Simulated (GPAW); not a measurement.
# GaP (F-43m) in GPAW: notebook

One crystal, GaP, is run at these levels: mBEEF, BEEF-vdW, HSE06; tasks: band structure, equation of state.

Everything below comes from runs of GPAW 26.7.0. Logs are shortened: lines on timing, memory, paths and dates and some standing lists are left out, and cuts for length are marked. The log counts tension as positive stress, the text compression.

**Measured values to compare with.**

“Stacking defects in GaP nanowires: Electronic structure and optical properties”, 2018, arxiv:1810.01194 quotes, for a bulk crystal of GaP at 10 K: band gap 2.34 eV (indirect).

How close the calculation comes is told below.

**1. The structure**

It takes space group F-43m (No. 216, cubic). Conventional cell: a = 5.451 Å, b = 5.451 Å, c = 5.451 Å, α = 90.00°, β = 90.00°, γ = 90.00°. Around Ga (site symmetry -43m) lie 4 P at 2.36 Å. Around P (site symmetry -43m) lie 4 Ga at 2.36 Å.

**2. Band structure, mBEEF, spin-orbit coupling, no magnetisation**

The input, run.py:

```python
import numpy as np
from ase.dft.bandgap import bandgap
from ase.io import write
from ase.spacegroup import crystal
from ase.units import GPa
from gpaw import GPAW, PW
from gpaw.spinorbit import soc_eigenstates

# Ga 4a
# P 4c
atoms = crystal(['Ga', 'P'],
                basis=[[0.0, 0.0, 0.0],
                       [0.25, 0.25, 0.25]],
                spacegroup=216, setting=1,  # F-43m
                cellpar=[5.4505, 5.4505, 5.4505, 90.0, 90.0, 90.0],
                primitive_cell=True)

calc = GPAW(mode=PW(600),
            xc='mBEEF',
            kpts={'size': (8, 8, 8), 'gamma': True},
            occupations={'name': 'fermi-dirac', 'width': 0.05},
            nbands=11,
            convergence={'density': 1e-05, 'energy': 1e-05},
            maxiter=150,
            txt='gpaw.txt')
atoms.calc = calc
energy = atoms.get_potential_energy()
forces = atoms.get_forces()
stress = atoms.get_stress()
calc.write('gs.gpw')
write('result.traj', atoms)
print(f'Energy: {energy:.6f} eV')
print('Forces (eV/A):')
print(forces.round(4))
print('Stress (GPa):', (stress / GPa).round(3))
print('Fermi level:', round(calc.get_fermi_level(), 4), 'eV')
print(f'Gap: {bandgap(calc)[0]:.4f} eV, direct: {bandgap(calc, direct=True)[0]:.4f} eV')

path = atoms.cell.bandpath('GXWKGLUWLK,UX', npoints=80, eps=1e-4)
bs_calc = calc.fixed_density(kpts=path, symmetry='off', nbands=21,
                             convergence={'bands': 'CBM+6.0', 'eigenstates': 1e-6}, txt='bands.txt')
bs = bs_calc.band_structure()
bs.write('bs.json')
print(f'Gap on the path: {bandgap(bs_calc)[0]:.4f} eV')

soc = soc_eigenstates(bs_calc, theta=90, phi=45, ignore_xc_potential=True)
np.savetxt('soc_bands.dat', soc.eigenvalues(), fmt='%.4f')
mesh = soc_eigenstates('gs.gpw', theta=90, phi=45, ignore_xc_potential=True)
np.savetxt('soc_mesh.dat', mesh.eigenvalues(), fmt='%.4f')
print('Fermi level with spin-orbit coupling:', round(mesh.fermi_level, 4), 'eV')
```

Potentials or basis: GPAW PAW data sets (gpaw-data 1.2.1), pw.

Launch:

```bash
> OMP_NUM_THREADS=1 python run.py
```

gpaw.txt:

```text
__  _  _
 | _ |_)|_||  |
 |__||  | ||/\| - 26.7.0

Input parameters:
  mode=PW(ecut=600.0),
  convergence={'density': 1e-05, 'energy': 1e-05},
  kpts=MonkhorstPack(size=(8, 8, 8), gamma=True),
  maxiter=150,
  nbands=11,
  occupations=Occupations(name='fermi-dirac', width=0.05),
  xc=XC(name='mBEEF')

Diagonalizing LCAO Hamiltonian
Converting LCAO to pw mode

           P

       Ga

Atoms  # Å, Bohr magnetons
|   | symbol |        x |        y |        z |    initial magnetic moments |
|---|--------|----------|----------|----------|-----------------------------|
| 0 |     Ga | 0.000000 | 0.000000 | 0.000000 | ( 0.0000,  0.0000,  0.0000) |
| 1 |      P | 1.362625 | 1.362625 | 1.362625 | ( 0.0000,  0.0000,  0.0000) |

Unit cell  # Å
| periodic |        x |        y |        z |  lengths |    angles |
|----------|----------|----------|----------|----------|-----------|
|      yes | 0.000000 | 2.725250 | 2.725250 | 3.854086 | 60.000000 |
|      yes | 2.725250 | 0.000000 | 2.725250 | 3.854086 | 60.000000 |
|      yes | 2.725250 | 2.725250 | 0.000000 | 3.854086 | 60.000000 |

Number of symmetries: 24
Symmetry operations  # r_c * U_cc + t_c -> r_c
|    | kind |            matrix            |
|----|------|------------------------------|
|  0 |  E   |  1, 0, 0,  0, 1, 0,  0, 0, 1 |
|  1 |  σ   |  1, 0, 0,  0, 0, 1,  0, 1, 0 |
|  2 |  σ   |  1, 0,-1,  0, 1,-1,  0, 0,-1 |
|  3 |  C3  |  1, 0,-1,  0, 0,-1,  0, 1,-1 |
|  4 |  C3  |  1,-1, 0,  0,-1, 1,  0,-1, 0 |
|  5 |  σ   |  1,-1, 0,  0,-1, 0,  0,-1, 1 |
|  6 |  σ   |  0, 1, 0,  1, 0, 0,  0, 0, 1 |
|  7 |  C3  |  0, 1, 0,  0, 0, 1,  1, 0, 0 |
|  8 |  C2  |  0, 1,-1,  1, 0,-1,  0, 0,-1 |
|  9 |  S4  |  0, 1,-1,  0, 0,-1,  1, 0,-1 |
| 10 |  C3  |  0, 0, 1,  1, 0, 0,  0, 1, 0 |
| 11 |  σ   |  0, 0, 1,  0, 1, 0,  1, 0, 0 |
| 12 |  S4  |  0, 0,-1,  1, 0,-1,  0, 1,-1 |
| 13 |  C3  |  0, 0,-1,  0, 1,-1,  1, 0,-1 |
| 14 |  S4  |  0,-1, 1,  1,-1, 0,  0,-1, 0 |
| 15 |  C2  |  0,-1, 1,  0,-1, 0,  1,-1, 0 |
| 16 |  C3  |  0,-1, 0,  1,-1, 0,  0,-1, 1 |
| 17 |  S4  |  0,-1, 0,  0,-1, 1,  1,-1, 0 |
| 18 |  S4  | -1, 1, 0, -1, 0, 1, -1, 0, 0 |
| 19 |  C3  | -1, 1, 0, -1, 0, 0, -1, 0, 1 |
| 20 |  C3  | -1, 0, 1, -1, 1, 0, -1, 0, 0 |
| 21 |  S4  | -1, 0, 1, -1, 0, 0, -1, 1, 0 |
| 22 |  σ   | -1, 0, 0, -1, 1, 0, -1, 0, 1 |
| 23 |  C2  | -1, 0, 0, -1, 0, 1, -1, 1, 0 |

BZ-sampling:
  Number of BZ points: 512
  Number of IBZ points: 29

  Monkhorst-Pack size: [8, 8, 8]
  Monkhorst-Pack shift: [0.0625, 0.0625, 0.0625]

K-points  # in reciprocal-cell coordinates
|     |                                coordinates |     weight |
|-----|--------------------------------------------|------------|
|   0 | (  0.00000000,   0.00000000,   0.00000000) | 0.00195312 |
|   1 | (  0.12500000,   0.12500000,   0.00000000) | 0.01171875 |
|   2 | (  0.12500000,   0.12500000,   0.12500000) | 0.01562500 |
|   3 | (  0.25000000,   0.12500000,   0.12500000) | 0.02343750 |
|   4 | (  0.25000000,   0.25000000,   0.00000000) | 0.01171875 |
|   5 | (  0.25000000,   0.25000000,   0.12500000) | 0.04687500 |
|   6 | (  0.25000000,   0.25000000,   0.25000000) | 0.01562500 |
|   7 | (  0.37500000,   0.25000000,  -0.37500000) | 0.04687500 |
|   8 | (  0.37500000,   0.25000000,   0.12500000) | 0.04687500 |
|   9 | (  0.37500000,   0.25000000,   0.25000000) | 0.04687500 |
| ... |                                            |            |
|  28 | (  0.50000000,   0.50000000,   0.50000000) | 0.00781250 |

Plane wave coefficients: 1365
Cutoff: 600.0 eV

Spin-components: 1 (collinear spins)
Bands:           11
Projectors:      10
Spin-degeneracy: 2
Datatype:        complex128

Parallelization:
  kpt:    1
  domain: 1
  band:   1

Density:
  Valence electrons: 8.0
  Components: 1
  Grid points: [24 24 24]
  Charge: 0.0  # |e|

Potential:
  Grid points: [24 24 24]

species:
  Ga:
    name:    Gallium
    Z:       31.0
    valence: 3
    core:    28
    charge:  0.0  # [|e|]
    compensation charges:
      type: gauss
      rc: 0.37  # [Å]
      lmax: 2
    cutoffs:
      filter: 2.06  # [Å]
      core: 4.17  # [Å]
    projectors
    | kind |    occ | energy [eV] | rcut [Å] |
    |------|--------|-------------|----------|
    |   4s |  2.000 |      -8.945 |    1.164 |
    |   4p |  1.000 |      -2.580 |    1.164 |
    |    s |        |      18.266 |    1.164 |
    |    p |        |      24.631 |    1.164 |
    |    d |        |       0.000 |    1.164 |

    Using partial waves for Ga as LCAO basis

  P:
    name:    Phosphorus
    Z:       15.0
    valence: 5
    core:    10
    charge:  0.0  # [|e|]
    compensation charges:
      type: gauss
      rc: 0.30  # [Å]
      lmax: 2
    cutoffs:
      filter: 1.69  # [Å]
      core: 1.81  # [Å]
    projectors
    | kind |    occ | energy [eV] | rcut [Å] |
    |------|--------|-------------|----------|
    |   3s |  2.000 |     -13.968 |    0.953 |
    |   3p |  3.000 |      -5.506 |    0.953 |
    |    s |        |      13.244 |    0.953 |
    |    p |        |      21.705 |    0.953 |
    |    d |        |       0.000 |    0.953 |

    Using partial waves for P as LCAO basis

Reference energy: -62187.585188  # eV

eigensolver:
  PPCG
  Converge bands: occupied
  niter=2

density mixing:
  MSR1-Mixer
  Pratt-step length: 0.05
  Maximum mixing coefficient: 0.75
  Old densities: 10
  SVD Regularization: 0.005
  Good broyden scale: 1.0
  Trust region scale: 1.0
  Backstep threshold: 4.0
  History deletion threshold: 6.0
  Fourier metric: weight=20.0, sigma=0.015

occupation numbers:
  Fermi-Dirac:
    width: 0.0500  # eV

poisson solver:
  ecut: 4800.0  # eV

xc functional:
  name: mBEEF with 2 nearest neighbor stencil

convergence criteria:
- Maximum integral of absolute [dens]ity change: 1e-05 electrons / valence electron
- Maximum [total energy] change in last 3 cyles: 1e-05 eV / valence electron
- Maximum integral of absolute [eigenst]ate change: 4e-08 eV^2 / valence electron
maximum number of iterations: 150

SCF iterations
|iter     | |      energy | eigst |  dens |
|---------|-|-------------|-------|-------|
|iter:   1| |  -99.281120 | -0.29 |       |
|iter:   2| |  -95.531346 | -1.34 | -0.88 |
|iter:   3| |-374870.341336 | +5.19 | -0.86 |
|iter:   4| |  -93.588147 | +2.17 | +1.96 |
|iter:   5| |  -95.783477 | +0.54 | -0.55 |
|iter:   6| |  -95.618278 | -1.35 | -1.54 |
|iter:   7| |  -95.620532 | -2.77 | -1.61 |
|iter:   8| |  -95.619399 | -3.90 | -1.98 |
|iter:   9| |  -95.619499 | -4.10 | -2.25 |
|iter:  10| |  -95.619629 | -4.66 | -2.75 |
|iter:  11| |  -95.619653 | -5.71 | -3.47 |
|iter:  12| |  -95.619654c| -6.45 | -3.50 |
|iter:  13| |  -95.619654c| -7.04 | -3.67 |
|iter:  14| |  -95.619654c| -8.05c| -4.22 |
|iter:  15| |  -95.619654c| -8.33c| -4.60 |
|iter:  16| |  -95.619654c| -8.31c| -5.37c|

Converged in 16 steps
Energy contributions relative to reference atoms: (reference = -62187.585188)

Energy contributions:
  Kinetic:          24.944849
  Coulomb:         -21.439042
  Zero:             -0.021410
  External:          0.000000
  Xc:              -99.104051
  Entropy:          -0.000000
  Spinorbit:         0.000000
  ----------------------------
  Free energy:     -95.619654
  Extrapolated:    -95.619654

dipole moment: (-16.867729, -16.867729, -16.867729)  # |e|*Ang

Fermi level: 5.493
Eigenvalues  # (at kpt = [0.000, 0.000, 0.000])
| band index |      eig [eV] | occ [0-2] |
|------------|---------------|-----------|
|          0 |        -8.483 |     2.000 |
|          1 |         4.407 |     2.000 |
|          2 |         4.407 |     2.000 |
|          3 |         4.407 |     2.000 |
|          4 |         6.923 |     0.000 |
|          5 |         8.758 |     0.000 |
|          6 |         8.758 |     0.000 |
|          7 |         8.758 |     0.000 |
|          8 |        14.351 |     0.000 |
|          9 |        14.570 |     0.000 |
|         10 |        14.570 |     0.000 |

Gap: 2.197 eV
Transition (v -> c):
  (s=0, k=0, n=3, [0.00, 0.00, 0.00]) -> (s=0, k=12, n=4, [0.38, 0.38, 0.00])
Direct/indirect transitions are different
Direct gap: 2.516 eV
Transition at: (s=0, k=0, n=3, [0.00, 0.00, 0.00])

Forces  # eV/Ang
|        x |       y |        z |
|----------|---------|----------|
| -0.00000 | 0.00000 | -0.00000 |  # Ga   0
|  0.00000 | 0.00000 | -0.00000 |  # P    1

Stress tensor  # eV/Ang^3
|         x |         y |         z |
|-----------|-----------|-----------|
| -0.010620 |  0.000000 |  0.000000 |
|  0.000000 | -0.010620 |  0.000000 |
|  0.000000 |  0.000000 | -0.010620 |

# Writing to gs.gpw (mode='')
```

Wall time 69 s (1 thread of Intel Xeon Platinum 8488C (Sapphire Rapids), shared host); peak memory 0.32 GiB.

Results:

```yaml
Free_energy: -95.6197 eV
Pressure: 1.7 GPa
Band_gap_on_the_k_mesh: 2.17 eV, indirect (least direct gap 2.49 eV)
Band_gap_along_the_path: 2.13 eV, indirect (least direct gap 2.49 eV)
```

Levels at the corners of the path, in eV from the valence-band top:
```
point  band 5  band 6  band 7  band 8  band 9  band 10  band 11  band 12
    Γ    0.00    0.00    0.00    0.00    2.49     2.49     4.21     4.21
    X   -2.74   -2.74   -2.71   -2.71    2.22     2.22     2.35     2.35
    W   -3.60   -3.58   -3.42   -3.37    5.29     5.29     5.38     5.41
    K   -3.93   -3.91   -2.30   -2.30    2.73     2.74     5.37     5.38
    Γ    0.00    0.00    0.00    0.00    2.49     2.49     4.21     4.21
    L   -1.20   -1.20   -1.12   -1.12    2.21     2.21     5.17     5.17
    U   -3.93   -3.91   -2.30   -2.30    2.73     2.74     5.37     5.38
    W   -3.60   -3.58   -3.42   -3.37    5.29     5.29     5.38     5.41
    L   -1.20   -1.20   -1.12   -1.12    2.21     2.21     5.17     5.17
    K   -3.93   -3.91   -2.30   -2.30    2.73     2.74     5.37     5.38
    U   -3.93   -3.91   -2.30   -2.30    2.73     2.74     5.37     5.38
    X   -2.74   -2.74   -2.71   -2.71    2.22     2.22     2.35     2.35
```

Caveat: the data sets keep Ga 3d, Li 1s and Be 1s frozen, and some such compounds lay over 1.5 % in volume off other programs; spin-orbit coupling was added after a scalar SCF, so levels and gaps hold it while energy, forces, pressure and moments don't; this program's spin-orbit splittings come out too wide for heavy elements; the PAW data sets were made with another functional, which shifts forces and pressure a little.

**3. Equation of state, BEEF-vdW**

The input, run.py:

```python
from ase.eos import EquationOfState
from ase.io import Trajectory, read
from ase.units import GPa
from gpaw import GPAW, PW

atoms = read('GaP.xyz')

traj = Trajectory('eos.traj', 'w')
volumes, energies = [], []
for x in [0.94, 0.96, 0.98, 1.0, 1.02, 1.04, 1.06]:
    a = atoms.copy()
    a.set_cell(atoms.cell * x**(1 / 3), scale_atoms=True)
    calc = GPAW(mode=PW(600),
                xc={'name': 'BEEF-vdW', 'backend': 'libvdwxc'},
                kpts={'size': (8, 8, 8), 'gamma': True},
                occupations={'name': 'fermi-dirac', 'width': 0.05},
                nbands=11,
                convergence={'density': 1e-05, 'energy': 1e-05},
                maxiter=150,
                txt=f'eos-{x:.2f}.txt')
    a.calc = calc
    energies.append(a.get_potential_energy(force_consistent=True))
    volumes.append(a.get_volume())
    calc.write(f'eos-{x:.2f}.gpw')
    traj.write(a)
    print(f'{x:.2f} {volumes[-1]:10.4f} A^3 {energies[-1]:14.6f} eV', flush=True)

v0, e0, B = EquationOfState(volumes, energies, eos='birchmurnaghan').fit()
print(f'V0 = {v0:.4f} A^3, E0 = {e0:.6f} eV, B0 = {B / GPa:.2f} GPa')
```

The input, GaP.xyz:

```xyz
2
Lattice="0.0000000000 2.7252500000 2.7252500000 2.7252500000 0.0000000000 2.7252500000 2.7252500000 2.7252500000 0.0000000000" Properties=species:S:1:pos:R:3 pbc="T T T"
Ga     0.0000000000      0.0000000000      0.0000000000
P      4.0878750000      4.0878750000      4.0878750000
```

Potentials or basis: GPAW PAW data sets (gpaw-data 1.2.1), pw.

Launch:

```bash
> OMP_NUM_THREADS=1 python run.py
```

Run time: 47 s. Hardware: 1 thread of Intel Xeon Platinum 8488C (Sapphire Rapids), shared host; peak memory 0.29 GiB.

Results (log left out):

- Equilibrium volume: 21.41 Å³/atom (rough: see the caveat)
- Bulk modulus: 80 GPa (rough)

Energy against volume, from the lowest point:
| volume (Å³/atom) | energy (meV/atom) |
| --- | --- |
| 19.026 | 81.20 |
| 19.431 | 53.97 |
| 19.836 | 32.94 |
| 20.240 | 17.52 |
| 20.645 | 7.23 |
| 21.050 | 1.55 |
| 21.455 | 0.00 |

Caveat: the data sets keep Ga 3d, Li 1s and Be 1s frozen, and some such compounds lay over 1.5 % in volume off other programs; the minimum lies near or beyond the end of the volumes run; the PAW data sets were made with another functional, which shifts forces and pressure a little.

**4. Equation of state, HSE06**

The input, run.py:

```python
from ase.eos import EquationOfState
from ase.io import Trajectory
from ase.spacegroup import crystal
from ase.units import GPa
from gpaw import GPAW, PW

# Ga 4a
# P 4c
atoms = crystal(['Ga', 'P'],
                basis=[[0.0, 0.0, 0.0],
                       [0.25, 0.25, 0.25]],
                spacegroup=216, setting=1,  # F-43m
                cellpar=[5.4505, 5.4505, 5.4505, 90.0, 90.0, 90.0],
                primitive_cell=True)

traj = Trajectory('eos.traj', 'w')
volumes, energies = [], []
for x in [0.94, 0.96, 0.98, 1.0, 1.02, 1.04, 1.06]:
    a = atoms.copy()
    a.set_cell(atoms.cell * x**(1 / 3), scale_atoms=True)
    calc = GPAW(mode=PW(450),
                xc='HSE06',
                kpts={'size': (4, 4, 4), 'gamma': True},
                occupations={'name': 'fermi-dirac', 'width': 0.05},
                nbands=9,
                convergence={'density': 1e-05, 'energy': 1e-05},
                maxiter=60,
                txt=f'eos-{x:.2f}.txt')
    a.calc = calc
    energies.append(a.get_potential_energy(force_consistent=True))
    volumes.append(a.get_volume())
    calc.write(f'eos-{x:.2f}.gpw')
    traj.write(a)
    print(f'{x:.2f} {volumes[-1]:10.4f} A^3 {energies[-1]:14.6f} eV', flush=True)

v0, e0, B = EquationOfState(volumes, energies, eos='birchmurnaghan').fit()
print(f'V0 = {v0:.4f} A^3, E0 = {e0:.6f} eV, B0 = {B / GPa:.2f} GPa')
```

Launch:

```bash
> OMP_NUM_THREADS=1 python run.py
```

Run time: 21 min. Hardware: 1 thread of Intel Xeon 6975P-C (Granite Rapids), shared host; peak memory 0.36 GiB.

Results (log left out):

- Equilibrium volume: 20.72 Å³/atom
- Bulk modulus: 92 GPa
- Pressure derivative of the bulk modulus: 4.5

Energy against volume, from the lowest point:
```csv
volume (Å³/atom),energy (meV/atom)
19.026,46.19
19.431,25.70
19.836,11.56
20.240,3.17
20.645,0.00
21.050,1.43
21.455,7.01
```

Caveat: the k mesh is coarse (spacing up to 0.50 Å⁻¹), so the values aren't converged, least of all with exact exchange; the data sets keep Ga 3d, Li 1s and Be 1s frozen, and some such compounds lay over 1.5 % in volume off other programs; exact exchange converges slowly with the k mesh, and this mesh is small; the PAW data sets were made with another functional, which shifts forces and pressure a little. Zero-point motion and thermal expansion aren't in these numbers.

**5. How close it comes**

Step 2. A measured gap of GaP is 2.34 eV (indirect; 10 K; quoted in “Stacking defects in GaP nanowires: Electronic structure and optical properties”, 2018, arxiv:1810.01194); the calculated 2.13 eV misses it by -0.21 eV. The value is that of mBEEF, without temperature or zero-point motion.
